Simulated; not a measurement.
YNi2P2:

```
Y Ni P
1.0
    -1.92950    1.92950    4.66600
     1.92950   -1.92950    4.66600
     1.92950    1.92950   -4.66600
Y Ni P
1 2 2
Direct
  0.00000 0.00000 0.00000
  0.25000 0.75000 0.50000
  0.75000 0.25000 0.50000
  0.62500 0.62500 0.00000
  0.37500 0.37500 0.00000
```

Base run:

* Program: an electronic-structure code
* Functional: PBE
* Potentials or basis: built-in PAW
* Cutoff: 420 eV (not typed: the program's choice for these potentials)
* k mesh: 7 × 7 × 7
* Occupations: fermi-dirac, width 0.05 eV
* Spin: collinear spin, ferromagnetic start
* Starting moments: [0.0, 1.0, 1.0, 0.0, 0.0] μB
* Hubbard terms: Ni d U = 2 eV, Y d U = 2 eV

Its results: band gap on the k mesh none (metal or under the smearing width); pressure 5.4 GPa; net moment 0.00 μB per cell; largest force 0.374 eV/Å.

The run is repeated on the same cell with these changes: hubbard terms from Ni d U = 2 eV, Y d U = 2 eV to Ni d U = 6 eV, Y d U = 6 eV. What comes out?

Band gap on the k mesh none (metal or under the smearing width); pressure 11.2 GPa; net moment 0.00 μB per cell; largest force 0.611 eV/Å.

Caveats: the magnetic or orbital state may not be the lowest; the cell's inner coordinates are idealised or old, which leaves forces on the atoms; the U is typed as a test and isn't derived for this compound; the starting moments weren't kept.

Of two timed runs behind this (PBE+U single point; inputs of 5 atoms), the shorter took 8.5 s of wall time and the longer 23 s, on 2 threads of Intel Xeon 6975P-C (Granite Rapids). Launch command: `dft run input.yaml --threads 2 --pin off --max-ram 5632MiB --backend cpu --events-out ev --progress --plain --runs-dir out`. The hosts were shared, and the program was a development build.
